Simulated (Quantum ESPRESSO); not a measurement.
# TiAu (Pm-3m) in Quantum ESPRESSO: notebook

Runs on TiAu. Level: r2SCAN. Tasks: single point, equation of state.

Everything below comes from runs of Quantum ESPRESSO 7.5. Logs are shortened: lines on timing, memory, paths and dates and some standing lists are left out, and cuts for length are marked.

## (1) The crystal as given

It takes space group Pm-3m (No. 221, cubic). Conventional cell: a = 3.254 Å, b = 3.254 Å, c = 3.254 Å, α = 90.00°, β = 90.00°, γ = 90.00°. Au (site symmetry m-3m) is surrounded by 8 Ti at 2.82 Å. Ti (site symmetry m-3m) is surrounded by 8 Au at 2.82 Å.

Measurements of this composition are mostly on another form, of space group No. 51.

## (2) Single point, r2SCAN, 16.19 Å³/atom

File pw.in:

```
&CONTROL
  calculation = 'scf'
  prefix = 'pwscf'
  outdir = './tmp'
  pseudo_dir = './pseudo'
  tprnfor = .true.
  tstress = .true.
  disk_io = 'nowf'
/
&SYSTEM
  ibrav = 0
  nat = 2
  ntyp = 2
  ecutwfc = 70
  nbnd = 23
  input_dft = 'r2scan'
  occupations = 'smearing'
  smearing = 'fd'
  degauss = 0.00367493
  nosym = .true.
  nr1 = 36
  nr2 = 36
  nr3 = 36
/
&ELECTRONS
  conv_thr = 1d-08
  electron_maxstep = 120
  mixing_beta = 0.5
/
ATOMIC_SPECIES
Au   196.9666 Au_ONCV_PBE-1.2.upf
Ti    47.8670 Ti_ONCV_PBE-1.2.upf
CELL_PARAMETERS angstrom
   3.1875731978    0.0000000000    0.0000000000
   0.0000000000    3.1875731978    0.0000000000
   0.0000000000    0.0000000000    3.1875731978
ATOMIC_POSITIONS crystal
Au     0.0000000000    0.0000000000    0.0000000000
Ti     0.5000000000    0.5000000000    0.5000000000
K_POINTS automatic
6 6 6 0 0 0
```

Potentials or basis: SG15 PBE 1.2.

On the command line:

```
$ OMP_NUM_THREADS=1 mpirun -n 2 pw.x -nk 2 -in pw.in > pw.out
```

pw.out:

```text
This program is part of the open-source Quantum ESPRESSO suite
     for quantum simulation of materials; please cite
         "P. Giannozzi et al., J. Phys.:Condens. Matter 21 395502 (2009);
         "P. Giannozzi et al., J. Phys.:Condens. Matter 29 465901 (2017);
         "P. Giannozzi et al., J. Chem. Phys. 152 154105 (2020);
     in publications or presentations arising from this work. More details at

     IMPORTANT: XC functional enforced from input :
     Exchange-correlation= R2SCAN
                           (   0   0   0   0   0 497 498)
     Any further DFT definition will be discarded
     Please, verify this is what you really want

     K-points division:     npool     =       2
     Subspace diagonalization in iterative solution of the eigenvalue problem:
     a serial algorithm will be used

     G-vector sticks info
     --------------------
     sticks:   dense  smooth     PW     G-vecs:    dense   smooth      PW
     Sum         805     805    241                17269    17269    2945

     Using Slab Decomposition

     bravais-lattice index     =            0
     lattice parameter (alat)  =       6.0236  a.u.
     unit-cell volume          =     218.5632 (a.u.)^3
     number of atoms/cell      =            2
     number of atomic types    =            2
     number of electrons       =        31.00
     number of Kohn-Sham states=           23
     kinetic-energy cutoff     =      70.0000  Ry
     charge density cutoff     =     280.0000  Ry
     scf convergence threshold =      1.0E-08
     mixing beta               =       0.5000
     number of iterations used =            8  plain     mixing
     Exchange-correlation= R2SCAN
                           (   0   0   0   0   0 497 498)

     celldm(1)=   6.023640  celldm(2)=   0.000000  celldm(3)=   0.000000
     celldm(4)=   0.000000  celldm(5)=   0.000000  celldm(6)=   0.000000

     crystal axes: (cart. coord. in units of alat)
               a(1) = (   1.000000   0.000000   0.000000 )
               a(2) = (   0.000000   1.000000   0.000000 )
               a(3) = (   0.000000   0.000000   1.000000 )

     reciprocal axes: (cart. coord. in units 2 pi/alat)
               b(1) = (  1.000000  0.000000  0.000000 )
               b(2) = (  0.000000  1.000000  0.000000 )
               b(3) = (  0.000000  0.000000  1.000000 )

     PseudoPot. # 1 for Au read from file:
     Au_ONCV_PBE-1.2.upf
     Pseudo is Norm-conserving, Zval = 19.0
     Generated using ONCVPSP code by D. R. Hamann
     Using radial grid of  602 points,  8 beta functions with:
                l(1) =   0
                l(2) =   0
                l(3) =   1
                l(4) =   1
                l(5) =   2
                l(6) =   2
                l(7) =   3
                l(8) =   3

     PseudoPot. # 2 for Ti read from file:
     Ti_ONCV_PBE-1.2.upf
     Pseudo is Norm-conserving, Zval = 12.0
     Generated using ONCVPSP code by D. R. Hamann
     Using radial grid of  602 points,  6 beta functions with:
                l(1) =   0
                l(2) =   0
                l(3) =   1
                l(4) =   1
                l(5) =   2
                l(6) =   2

     atomic species   valence    mass     pseudopotential
     Au               19.00   196.96660     Au( 1.00)
     Ti               12.00    47.86700     Ti( 1.00)

     No symmetry found

   Cartesian axes

     site n.     atom                  positions (alat units)
         1        Au     tau(   1) = (   0.0000000   0.0000000   0.0000000  )
         2        Ti     tau(   2) = (   0.5000000   0.5000000   0.5000000  )

     number of k points=   112  Fermi-Dirac smearing, width (Ry)=  0.0037

     Number of k-points >= 100: set verbosity='high' to print them.

     Dense  grid:    17269 G-vectors     FFT dimensions: (  36,  36,  36)

     WARNING: libxc functional with ID  497 depends
      on external parameters: check the user_guide of
      QE if you need to modify them or to check their
      default values.

     WARNING: libxc functional with ID  498 depends
      on external parameters: check the user_guide of
      QE if you need to modify them or to check their
      default values.

     Initial potential from superposition of free atoms

     starting charge      30.8678, renormalised to      31.0000
     Starting wfcs are random

     Self-consistent Calculation

     iteration #  1     ecut=    70.00 Ry     beta= 0.50
     Davidson diagonalization with overlap
     ethr =  1.00E-02,  avg # of iterations =  9.1

     total energy              =    -390.10911253 Ry
     estimated scf accuracy    <      25.64009260 Ry

     iteration #  2     ecut=    70.00 Ry     beta= 0.50
     Davidson diagonalization with overlap
     ethr =  1.00E-02,  avg # of iterations =  1.0

     total energy              =    -390.17880173 Ry
     estimated scf accuracy    <       5.82987045 Ry

     iteration #  3     ecut=    70.00 Ry     beta= 0.50
     Davidson diagonalization with overlap
     ethr =  1.00E-02,  avg # of iterations =  1.0

     total energy              =    -390.17488168 Ry
     estimated scf accuracy    <       0.14289777 Ry

     iteration #  4     ecut=    70.00 Ry     beta= 0.50
     Davidson diagonalization with overlap
     ethr =  4.61E-04,  avg # of iterations =  1.8

     total energy              =    -390.18179522 Ry
     estimated scf accuracy    <       0.07991680 Ry

     iteration #  5     ecut=    70.00 Ry     beta= 0.50
     Davidson diagonalization with overlap
     ethr =  2.58E-04,  avg # of iterations =  1.3

     total energy              =    -390.18530950 Ry
     estimated scf accuracy    <       0.00033527 Ry

     iteration #  6     ecut=    70.00 Ry     beta= 0.50
     Davidson diagonalization with overlap
     ethr =  1.08E-06,  avg # of iterations =  5.4

     total energy              =    -390.18533603 Ry
     estimated scf accuracy    <       0.00015087 Ry

     iteration #  7     ecut=    70.00 Ry     beta= 0.50
     Davidson diagonalization with overlap
     ethr =  4.87E-07,  avg # of iterations =  1.0

     total energy              =    -390.18534232 Ry
     estimated scf accuracy    <       0.00000600 Ry

     iteration #  8     ecut=    70.00 Ry     beta= 0.50
     Davidson diagonalization with overlap
     ethr =  1.93E-08,  avg # of iterations =  1.2

     total energy              =    -390.18534253 Ry
     estimated scf accuracy    <       0.00000030 Ry

     iteration #  9     ecut=    70.00 Ry     beta= 0.50
     Davidson diagonalization with overlap
     ethr =  9.70E-10,  avg # of iterations =  1.8

     total energy              =    -390.18534254 Ry
     estimated scf accuracy    <       0.00000003 Ry

     iteration # 10     ecut=    70.00 Ry     beta= 0.50
     Davidson diagonalization with overlap
     ethr =  9.37E-11,  avg # of iterations =  1.9

     End of self-consistent calculation

     Number of k-points >= 100: set verbosity='high' to print the bands.

     the Fermi energy is    18.8340 ev

!    total energy              =    -390.18534254 Ry
     estimated scf accuracy    <          6.1E-09 Ry
     smearing contrib. (-TS)   =      -0.00134724 Ry
     internal energy E=F+TS    =    -390.18399530 Ry

     The total energy is F=E-TS. E is the sum of the following terms:
     one-electron contribution =    -129.06878736 Ry
     hartree contribution      =      77.20590293 Ry
     xc contribution           =     -39.74451496 Ry
     ewald contribution        =    -298.57659591 Ry

     convergence has been achieved in  10 iterations

     Forces acting on atoms (cartesian axes, Ry/au):

     atom    1 type  1   force =    -0.00000063    0.00000050    0.00000016
     atom    2 type  2   force =     0.00000063   -0.00000050   -0.00000016

     Total force =     0.000001     Total SCF correction =     0.000002
     SCF correction compared to forces is large: reduce conv_thr to get better values

     Computing stress (Cartesian axis) and pressure

          total   stress  (Ry/bohr**3)                   (kbar)     P=       86.01
   0.00058466  -0.00000000   0.00000000           86.01       -0.00        0.00
  -0.00000000   0.00058466   0.00000000           -0.00       86.01        0.00
   0.00000000   0.00000000   0.00058466            0.00        0.00       86.01

=------------------------------------------------------------------------------=
   JOB DONE.
=------------------------------------------------------------------------------=
```

Run time: 3.9 min. Hardware: 2 MPI ranks of Arm Neoverse N1, shared host; peak memory 0.22 GiB.

Results:

```
Free energy            : -5308.7420 eV
Pressure               : 8.6 GPa
Band gap on the k mesh : none (metal or under the smearing width)
```

Caveat: the k mesh is coarse; the potentials were made for another functional, which shifts forces and pressure.

## (3) Single point, r2SCAN, 16.54 Å³/atom

pw.in, as its differences from that of step 2:

```diff
@@ -33,5 +33,5 @@
 CELL_PARAMETERS angstrom
-   3.1875731978    0.0000000000    0.0000000000
-   0.0000000000    3.1875731978    0.0000000000
-   0.0000000000    0.0000000000    3.1875731978
+   3.2100216359    0.0000000000    0.0000000000
+   0.0000000000    3.2100216359    0.0000000000
+   0.0000000000    0.0000000000    3.2100216359
 ATOMIC_POSITIONS crystal
```

Potentials or basis: SG15 PBE 1.2.

On the command line:

```
$ OMP_NUM_THREADS=1 mpirun -n 2 pw.x -nk 2 -in pw.in > pw.out
```

Wall time 4.2 min (2 MPI ranks of Arm Neoverse N1, shared host); peak memory 0.22 GiB.

It converged, with:

* Free energy: -5308.7704 eV
* Pressure: 4.6 GPa
* Band gap on the k mesh: none (metal or under the smearing width)

Caveat: the k mesh is coarse; the potentials were made for another functional, which shifts forces and pressure.

## (4) Single point, r2SCAN, 16.88 Å³/atom

pw.in, as its differences from that of step 3:

```diff
@@ -33,5 +33,5 @@
 CELL_PARAMETERS angstrom
-   3.2100216359    0.0000000000    0.0000000000
-   0.0000000000    3.2100216359    0.0000000000
-   0.0000000000    0.0000000000    3.2100216359
+   3.2321604158    0.0000000000    0.0000000000
+   0.0000000000    3.2321604158    0.0000000000
+   0.0000000000    0.0000000000    3.2321604158
 ATOMIC_POSITIONS crystal
```

On the command line:

```
$ OMP_NUM_THREADS=1 mpirun -n 2 pw.x -nk 2 -in pw.in > pw.out
```

Wall time 3.9 min (2 MPI ranks of Arm Neoverse N1, shared host); peak memory 0.22 GiB.

The run converged. Its results:

```
Free energy            : -5308.7825 eV
Pressure               : 1.0 GPa
Band gap on the k mesh : none (metal or under the smearing width)
```

Caveat: the k mesh is coarse; the potentials were made for another functional, which shifts forces and pressure.

## (5) Single point, r2SCAN, 17.23 Å³/atom

pw.in, as its differences from that of step 4:

```diff
@@ -33,5 +33,5 @@
 CELL_PARAMETERS angstrom
-   3.2321604158    0.0000000000    0.0000000000
-   0.0000000000    3.2321604158    0.0000000000
-   0.0000000000    0.0000000000    3.2321604158
+   3.2540000000    0.0000000000    0.0000000000
+   0.0000000000    3.2540000000    0.0000000000
+   0.0000000000    0.0000000000    3.2540000000
 ATOMIC_POSITIONS crystal
```

On the command line:

```
$ OMP_NUM_THREADS=1 mpirun -n 2 pw.x -nk 2 -in pw.in > pw.out
```

Run time: 4.4 min. Hardware: 2 MPI ranks of Arm Neoverse N1, shared host; peak memory 0.22 GiB.

Results (log left out):

```yaml
Free_energy: -5308.7800 eV
Pressure: -2.2 GPa
Band_gap_on_the_k_mesh: none (metal or under the smearing width)
```

Caveat: the k mesh is coarse; the potentials were made for another functional, which shifts forces and pressure.

## (6) Single point, r2SCAN, 17.57 Å³/atom

pw.in, as its differences from that of step 5:

```diff
@@ -33,5 +33,5 @@
 CELL_PARAMETERS angstrom
-   3.2540000000    0.0000000000    0.0000000000
-   0.0000000000    3.2540000000    0.0000000000
-   0.0000000000    0.0000000000    3.2540000000
+   3.2755502969    0.0000000000    0.0000000000
+   0.0000000000    3.2755502969    0.0000000000
+   0.0000000000    0.0000000000    3.2755502969
 ATOMIC_POSITIONS crystal
```

Potentials or basis: SG15 PBE 1.2.

On the command line:

```
$ OMP_NUM_THREADS=1 mpirun -n 2 pw.x -nk 2 -in pw.in > pw.out
```

It took 4.4 min on 2 MPI ranks of Arm Neoverse N1, shared host; peak memory 0.22 GiB.

The run converged. Its results:

| Quantity | Value |
| --- | --- |
| Free energy | -5308.7645 eV |
| Pressure | -5.0 GPa |
| Band gap on the k mesh | none (metal or under the smearing width) |

Caveat: the k mesh is coarse; the potentials were made for another functional, which shifts forces and pressure.

## (7) Single point, r2SCAN, 17.92 Å³/atom

pw.in, as its differences from that of step 6:

```diff
@@ -33,5 +33,5 @@
 CELL_PARAMETERS angstrom
-   3.2755502969    0.0000000000    0.0000000000
-   0.0000000000    3.2755502969    0.0000000000
-   0.0000000000    0.0000000000    3.2755502969
+   3.2968207000    0.0000000000    0.0000000000
+   0.0000000000    3.2968207000    0.0000000000
+   0.0000000000    0.0000000000    3.2968207000
 ATOMIC_POSITIONS crystal
```

On the command line:

```
$ OMP_NUM_THREADS=1 mpirun -n 2 pw.x -nk 2 -in pw.in > pw.out
```

Wall time 4.4 min (2 MPI ranks of Arm Neoverse N1, shared host); peak memory 0.22 GiB.

Results (log left out):

```
Free energy            : -5308.7374 eV
Pressure               : -7.6 GPa
Band gap on the k mesh : none (metal or under the smearing width)
```

Caveat: the k mesh is coarse; the potentials were made for another functional, which shifts forces and pressure.

## (8) Single point, r2SCAN, 18.26 Å³/atom

pw.in, as its differences from that of step 7:

```diff
@@ -33,5 +33,5 @@
 CELL_PARAMETERS angstrom
-   3.2968207000    0.0000000000    0.0000000000
-   0.0000000000    3.2968207000    0.0000000000
-   0.0000000000    0.0000000000    3.2968207000
+   3.3178201242    0.0000000000    0.0000000000
+   0.0000000000    3.3178201242    0.0000000000
+   0.0000000000    0.0000000000    3.3178201242
 ATOMIC_POSITIONS crystal
```

On the command line:

```
$ OMP_NUM_THREADS=1 mpirun -n 2 pw.x -nk 2 -in pw.in > pw.out
```

Run time: 4.8 min. Hardware: 2 MPI ranks of Arm Neoverse N1, shared host; peak memory 0.22 GiB.

The run converged. Its results:

```yaml
Free_energy: -5308.7001 eV
Pressure: -9.8 GPa
Band_gap_on_the_k_mesh: none (metal or under the smearing width)
```

Caveat: the k mesh is coarse; the potentials were made for another functional, which shifts forces and pressure.

## (9) Equation of state, r2SCAN

Potentials or basis: SG15 PBE 1.2.

No new run: the results of the series are fitted here.

Results:

```yaml
Equilibrium_volume: 16.99 Å³/atom
Bulk_modulus: 161 GPa
Pressure_derivative_of_the_bulk_modulus: 4.7
```

Energy against volume, from the lowest point:
| volume (Å³/atom) | energy (meV/atom) |
| --- | --- |
| 16.194 | 20.24 |
| 16.538 | 6.03 |
| 16.883 | 0.00 |
| 17.228 | 1.26 |
| 17.572 | 9.02 |
| 17.917 | 22.55 |
| 18.261 | 41.22 |

Caveat: the k mesh is coarse; the potentials were made for another functional, which shifts forces and pressure.

## (10) For comparison

An earlier run on the cell as given: functional PBEsol; potentials or basis GBRV 1.5 PBEsol; cutoff 612 eV; density cutoff 4898 eV; k mesh 8 × 8 × 8; occupations fermi-dirac, width 0.05 eV; no spin polarisation.

- Pressure: -5.3 GPa
- Band gap on the k mesh: none (metal or under the smearing width)
